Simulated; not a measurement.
## CoO under changes of volume

One of the cells (9.490 Å³/atom); the others are scaled copies at fixed shape and fractional positions:

```
Co O
1.0
     0.00000    2.11719    2.11719
     2.11719    0.00000    2.11719
     2.11719    2.11719    0.00000
Co O
1 1
Direct
  0.00000 0.00000 0.00000
  0.50000 0.50000 0.50000
```

```yaml
Program: an electronic-structure code
Functional: PBE
Potentials_or_basis: all-electron LAPW, scalar-relativistic
Cutoff: 394 eV (chosen from the basis error)
Basis_error_allowed: 0.0005 eV/atom
k_mesh: 11 × 11 × 11
Occupations: fermi-dirac, width 0.05 eV
Spin: collinear spin, ferromagnetic start
Starting_moments: "[2.0, 0.0] μB"
```

```tsv
volume (Å³/atom)	energy over the lowest point (meV/atom)	pressure (GPa)	moment (μB per cell)
9.103	12.86	9.3	2.77
9.297	3.93	5.2	2.83
9.490	0.00	1.5	2.88
9.684	0.37	-1.9	2.93
9.878	?	?	?
```

**Question.** What does the run at 9.878 Å³/atom give?

**Answer.** Energy over the lowest point 4.64 meV/atom; pressure -5.1 GPa; moment 2.96 μB per cell.

Worked out: A Birch-Murnaghan fit of order 2 (a polynomial in V^(-2/3)) to the other rows has its minimum at 9.57 Å³/atom with B0 = V·E''(V) = 173 GPa. It gives 4.79 meV/atom at 9.878 Å³/atom, against the run's 4.64, and -dE/dV = -5.2 GPa, against -5.1. A straight line through the other rows of the moment, of slope 0.274 μB per Å³/atom, extrapolates to 2.99 μB, against the run's 2.96.

Energies are extrapolated to zero smearing.

Caveats: a cell with one magnetic atom can't hold antiferromagnetic order, which such compounds often take.

Time and hardware: 5 timed runs behind this (PBE single point; inputs of 2 atoms) took 16 to 17 s of wall time each (median 17 s), on 2 threads of Arm Neoverse V1. Launch command: `dft run input.yaml --threads 2 --pin off --max-ram 6144MiB --backend cpu --events-out ev --progress --plain --runs-dir out`. The hosts were shared, and the program was a development build.
